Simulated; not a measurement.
input.yaml

```yaml
crystal:
  lattice:
    - [0.0, 4.429680708, 4.429680708]
    - [4.429680708, 0.0, 4.429680708]
    - [4.429680708, 4.429680708, 0.0]
  atoms:
    - { symbol: Rb, position: [0.0, 0.0, 0.0] }
    - { symbol: Rb, position: [0.75, 0.75, 0.75] }
    - { symbol: Rb, position: [0.25, 0.25, 0.25] }
    - { symbol: Sb, position: [0.5, 0.5, 0.5] }
basis:
  ecutwfc: 420
kpoints:
  mp_grid: { grid: [8, 8, 8] }
hamiltonian:
  xc: pbesol
scf:
  occupations: { method: gaussian, width: 0.05 }
output:
  forces: true
  stress: true
  eigenvalues: true
  populations: true
```

It can be run as
```bash
dft run input.yaml --threads 1 --pin off --backend cpu --events-out ev --progress --plain --runs-dir out  # memory cap (--max-ram) not shown
```

Level of theory: DFT PBEsol, scalar-relativistic, plane waves, PAW.

From the run's log, abridged (iterations and final results):

```
SCF iter   1: F=—  HF=-16060.437356 eV  |F-HF|=—  |Δ(HF+E_count)|=         —  Δρ=1.58e-3  dr2=3.87e-3  ethr=1.77e-3  ⟨swp⟩=7.8  Hψ=3723  notcnv=0
SCF iter   2: F=—  HF=-16060.436628 eV  |F-HF|=—  |Δ(HF+E_count)|=   7.29e-4  Δρ=7.81e-4  dr2=1.00e-3  ethr=9.22e-6  ⟨swp⟩=2.7  Hψ=1723  notcnv=0  defer=2
SCF iter   3: F=—  HF=-16060.436697 eV  |F-HF|=—  |Δ(HF+E_count)|=   6.91e-5  Δρ=2.02e-4  dr2=9.07e-5  ethr=2.39e-6  ⟨swp⟩=2.0  Hψ=1248  notcnv=0  defer=3
SCF iter   4: F=—  HF=-16060.436748 eV  |F-HF|=—  |Δ(HF+E_count)|=   5.13e-5  Δρ=7.84e-5  dr2=1.24e-5  ethr=2.16e-7  ⟨swp⟩=2.0  Hψ=1248  notcnv=0  defer=2
SCF iter   5: F=—  HF=-16060.436751 eV  |F-HF|=—  |Δ(HF+E_count)|=   3.09e-6  Δρ=2.35e-5  dr2=9.11e-7  ethr=2.94e-8  ⟨swp⟩=2.0  Hψ=817  notcnv=0  defer=3
SCF iter   6: F=-16060.436752 eV  HF=-16060.436752 eV  |F-HF|=1.15e-8  |Δ(HF+E_count)|=   3.47e-7  Δρ=3.58e-6  dr2=2.46e-8  ethr=2.38e-10  ⟨swp⟩=8.4  Hψ=4665  notcnv=0
SCF 1 converged in 6 iterations: F = -16060.436752 eV  dr2 = 2.46e-8
SCF converged after 6 iterations
Free energy (F): -16060.436752 eV
Harris-Foulkes:  -16060.436752 eV  (|F-HF|=1.15e-8)
Internal energy: -16060.436752 eV  (E = F + TS)
E sigma→0 (E₀):  -16060.436752 eV
Fermi energy:    5.167833 eV
--- Per-component energies (eV) ---
  E_band       = -457.516054
  E_kinetic    = 784.578507
  E_local      = -3608.644508  (includes V_loc(G=0)·N_el)
  E_nonlocal   = 889.111101
  E_hartree    = 1296.230877
  E_xc         = -524.518190
  E_vxc        = -504.583275  (∫ρ·V_xc dr)
  E_paw        = -12208.453778  (= ΣΔE_a)
  E_vpaw       = -610.435792  (= ΣTr[D̂ρ^β])
  E_aug_tail   = -0.000005  (compensation charges beyond the density's cutoff)
  E_ewald      = -2689.443624
  E_core_change = 0.702869  (= ΣΔE_core)
  E_smearing   =  0.000000  (= −TS)
--- Forces (eV/Å), atoms counted from 1 ---
  atom   1  Rb     0.00000000     0.00000000     0.00000000
  atom   2  Rb     0.00000000     0.00000000     0.00000000
  atom   3  Rb     0.00000000     0.00000000     0.00000000
  atom   4  Sb     0.00000000     0.00000000     0.00000000
--- Stress (GPa, compression-positive) ---
       -0.438817       0.000000       0.000000
        0.000000      -0.438817       0.000000
        0.000000       0.000000      -0.438817
  P = ⅓ Tr σ = -0.4388 GPa (-4.388 kbar)
--- Band table (eV; the first three rows and the last of 29) ---
  k-point 0: bands = ["-23.4076", "-22.4380", "-22.4170", "-21.9583", "-21.9583", "-21.9583", "-21.9545", "-21.9545", "-7.5537", "-7.5537", "-7.5537", "-6.6581", "-6.6581", "-6.6581", "-6.4676", "-6.4676", "-6.4676", "-2.2844", "4.7859", "4.7859", "4.7859", "5.3790", "7.1637", "7.1637", "8.5517", "8.5517"]
  k-point 1: bands = ["-23.4072", "-22.4375", "-22.4181", "-21.9583", "-21.9583", "-21.9581", "-21.9545", "-21.9545", "-7.5573", "-7.5573", "-7.5566", "-6.6500", "-6.6500", "-6.6425", "-6.4884", "-6.4724", "-6.4724", "-2.2557", "4.4206", "4.7721", "4.7721", "5.9317", "7.2975", "7.2975", "8.3458", "8.5474"]
  k-point 2: bands = ["-23.4063", "-22.4359", "-22.4209", "-21.9583", "-21.9583", "-21.9578", "-21.9545", "-21.9545", "-7.5658", "-7.5658", "-7.5627", "-6.6289", "-6.6289", "-6.6075", "-6.5357", "-6.4854", "-6.4854", "-2.1900", "4.0768", "4.7458", "4.7458", "6.7093", "7.6484", "7.6484", "8.1074", "8.5529"]
  k-point 28: bands = ["-23.4041", "-22.4299", "-22.4299", "-21.9582", "-21.9577", "-21.9577", "-21.9545", "-21.9545", "-7.6164", "-7.5663", "-7.5663", "-6.7013", "-6.6133", "-6.5358", "-6.5358", "-6.4808", "-6.4787", "-2.0769", "4.3463", "4.3463", "4.7605", "6.6486", "7.8025", "7.8025", "8.6842", "9.1130"]
--- Löwdin populations: 4 sites ---
  site symbol q [e]
     0     Rb      8.3652
     1     Rb      8.4577
     2     Rb      8.4577
     3     Sb     16.4440
  spilling = 0.006559 (of n_electrons = 42.000000)
```

The run converged.

Timing: the PBEsol single point behind this (4 atoms in its input) took 9 s on one thread (processor not recorded). The program was a development build.
